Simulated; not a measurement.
Input and command of a plane-wave DFT calculation:

```yaml
crystal:
  lattice:
    - [5.0393684365, 0.0, 0.0]
    - [0.0, 5.0393684365, 0.0]
    - [0.0, 0.0, 24.7735573915]
  atoms:
    - { symbol: Cu, position: [0.25, 0.25, 0.3229249588] }
    - { symbol: Cu, position: [0.25, 0.75, 0.3229249588] }
    - { symbol: Cu, position: [0.75, 0.25, 0.3229249588] }
    - { symbol: Cu, position: [0.75, 0.75, 0.3229249588] }
    - { symbol: Cu, position: [0.5, 0.5, 0.3948438104] }
    - { symbol: Cu, position: [0.5, 0.0, 0.3948438104] }
    - { symbol: Cu, position: [0.0, 0.5, 0.3948438104] }
    - { symbol: Cu, position: [0.0, 0.0, 0.3948438104] }
    - { symbol: Cu, position: [0.75, 0.75, 0.4682837619] }
    - { symbol: Cu, position: [0.75, 0.25, 0.4682837619] }
    - { symbol: Cu, position: [0.25, 0.75, 0.4682837619] }
    - { symbol: Cu, position: [0.25, 0.25, 0.4682837619] }
    - { symbol: Cu, position: [0.0, 0.0, 0.5396296997] }
    - { symbol: Cu, position: [0.0, 0.5, 0.5396296997] }
    - { symbol: Cu, position: [0.5, 0.0, 0.5396296997] }
    - { symbol: Cu, position: [0.5, 0.5, 0.5396296997] }
    - { symbol: O, position: [-0.295789473, 0.4435750042, 0.636878551] }
    - { symbol: O, position: [-0.1810725315, 0.2101382494, 0.6317238613] }
    - { symbol: H, position: [-0.2861371382, 0.4836871284, 0.6760049463] }
    - { symbol: H, position: [0.0, 0.25, 0.6183426584] }
basis:
  ecutwfc: 420
kpoints:
  mp_grid: { grid: [4, 4, 1] }
hamiltonian:
  xc: pbe
  dispersion: d3bj
scf:
  occupations: { method: gaussian, width: 0.1 }
output:
  forces: true
  eigenvalues: true
  write_density: true
  write_potential: true
  elf: true
  volumetric_format: npy
relax:
  adjacent_minimum: "off"
  f_tol: 0.04
  max_steps: 100
  constraints: [{ sites: [0, 1, 2, 3, 4, 5, 6, 7] }]
efield:
  axis: 3
  dipole_correction: true
  ramp_width: 0.04
```

```bash
dft run input.yaml --threads 8 --pin off --max-ram 20480MiB --backend cpu --events-out ev --progress --plain --runs-dir out
```

Processor: Intel(R) Xeon(R) 6975P-C (Granite Rapids), 8 threads, on a host shared with other jobs.

Task: How long does it run, and how much memory does it take?

Result: About 2.6 min on 8 threads of Intel(R) Xeon(R) 6975P-C (Granite Rapids), on a shared host, peak memory 4 GiB. It solves 191 bands at 10 k points (the mesh reduced by the symmetry that the task leaves, which can be less than the crystal's) with about 12295 plane waves, in 111 SCF iterations over 14 ionic steps.
